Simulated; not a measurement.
# Two states of NiF₂

```
CELL_PARAMETERS angstrom
4.66334 0.00000 0.00000
0.00000 4.66334 0.00000
0.00000 0.00000 3.09278
ATOMIC_POSITIONS crystal
Ni 0.00000 0.00000 0.00000
Ni 0.50000 0.50000 0.50000
F 0.30120 0.30120 0.00000
F 0.19880 0.80120 0.50000
F 0.69880 0.69880 0.00000
F 0.80120 0.19880 0.50000
```

Method: r2SCAN; PAW, plane waves to 500 eV, 4×4×6 (shifted by 0.5, 0.5, 0 steps) mesh, fermi-dirac occupations (width 0.1 eV), atoms fixed.

State A: Ni1 up, Ni2 up (collinear spin). State B: Ni1 up, Ni2 down (collinear spin).

Compare the two self-consistent states.

State B is lower by 10.4 meV an atom at zero smearing.

| state | free energy (meV/atom) | largest moment in a small sphere (μB) | net moment (μB/cell) | gap on mesh (eV) | pressure (GPa) | largest force (eV/Å) |
| --- | --- | --- | --- | --- | --- | --- |
| A | 10.4 | 1.73 | 4.00 | 2.65 | -1.9 | 0.20 |
| B | 0.0 | 1.71 | 0.00 | 3.14 | -2.3 | 0.17 |

Origin: a database entry at a rescaled volume. Caveats: gaps of Fe, Co and Ni magnets come out low on these datasets; an odd or shifted mesh can miss the band edges, so this level's true gap may be smaller.

Run times: of two timed runs behind this (inputs of 6 atoms), the shorter took 49 s of wall time and the longer 58 s, on one thread (processor not recorded). The program was a development build.
